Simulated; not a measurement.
## CuH: clamped-ion strain scan

Level of theory: DFT PBEsol, scalar-relativistic, plane waves, PAW. Cutoff 420 eV, Γ-centred 15×15×8 k-points, Gaussian smearing of 0.05 eV. No spin polarisation. Energies are free energies at this smearing, counted from the undisturbed cell; pressure is positive in compression.

The undisturbed cell (as given, not relaxed at this level; it stands at -8.8 GPa, and it needn't be the usual structure):

```
Cu H
1.0
     2.89300    0.00000    0.00000
    -1.44650    2.50541    0.00000
     0.00000    0.00000    4.61400
Cu H
2 2
Direct
  0.33333 0.66667 0.00000
  0.66667 0.33333 0.50000
  0.33333 0.66667 0.38500
  0.66667 0.33333 0.88500
```

The cell is strained by ε times the Voigt pattern (0, 1, 0, 0, 0, 0) (xx, yy, zz, yz, xz, xy; engineering shear) with fractional coordinates fixed. At -9 GPa the given cell is far from its own equilibrium, so these figures belong to a strongly strained crystal.

```tsv
ε	ΔE (meV/atom)	stress summed along the pattern (GPa, tension positive)	pressure (GPa)	gap on the mesh (eV)
-0.0200	-7.4	5.53	-6.9	0.44
-0.0100	-4.1	7.14	?	?
0.0000	0.0	8.60	-8.8	0.52
0.0050	2.3	9.29	-9.2	0.53
0.0150	7.5	10.57	-10.0	0.56
```

Problem. Give the withheld values.

Solution. pressure (GPa) at ε = -0.0100: -7.9; gap on the mesh (eV) at ε = -0.0100: 0.48.

Timing: 5 of the runs behind this (PBEsol single point; inputs of 4 atoms) needed 9.4 to 24 s of wall time each (median 20 s), on one thread (processor not recorded). Launch command: `dft run input.yaml --threads 1 --pin off --max-ram 1228MiB --backend cpu --events-out ev --progress --plain --runs-dir out`. The program was a development build.
